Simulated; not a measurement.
## NaBi: how the axes shrink under pressure

NaBi, P4/mmm, a = 3.364 Å, c = 4.897 Å. The structure is a Materials Project entry; whether it is the stable form wasn't checked. The program: PBEsol, PAW, 420 eV, Γ-centred 12×12×10 mesh on 2 atoms, Gaussian smearing 0.10 eV; no spin polarisation. Cell and atoms are relaxed at each pressure, and no other structure is tried, so the rows at high pressure may lie past a change of phase. y = 100 ln(c/c0) with c0 = 4.8967 Å, so nearly a change in per cent. The pressures are the targets, met within 0.03 GPa.

| P (GPa) | y | 100 ln(a/a0) |
| --- | --- | --- |
| -1.0 | ? | ? |
| 0.0 | 0.00 | 0.00 |
| 1.0 | -1.21 | -0.81 |
| 4.0 | -4.46 | -2.71 |
| 12.0 | -12.75 | -5.01 |
| 25.0 | -19.12 | -8.30 |
| 50.0 | -27.11 | -11.92 |
| 90.0 | -34.46 | -15.62 |

**Question.** Fit y = c1 P + c2 P² to the other rows, give the linear compressibility along c, and predict the missing y.

**Answer.** Least squares on the rows shown. y = −0.86145 P + 0.0053952 P². The linear compressibility along c is −c1/100 = 8.61 per TPa, against 3.69 along a from the same fit to the last column (its missing entry is 0.98): the crystal is softer along c at low pressure. The runs next to zero pressure give 13.35 and 8.94, so a parabola over the whole range misstates the start. With a term in P³ added, the coefficient of P becomes -1.185, 38 % more, which shows how far this figure hangs on the form. At P = -1.0 the fit asked for gives 0.87. The run gave 1.46, so the fit is 0.59 too low, within the rms miss on the fitted rows (1.78): the form describes this series only roughly. The parabola turns at P = 79.8, between the two outer rows, which can neither show nor exclude a turn there.

The mesh isn't the same in all rows (12×12×10, 14×14×10, 14×14×12). Spin–orbit coupling is left out, which can shift energies with elements as heavy as these.

Time and hardware: 8 of the runs behind this (inputs of 2 atoms) took 17 to 53 s of wall time each (median 41 s), on one thread of Intel Xeon 6975P-C (Granite Rapids), where recorded. For example: PBEsol cell relaxation, 17 s. Some hosts were shared, so the times are rough. The program was a development build.
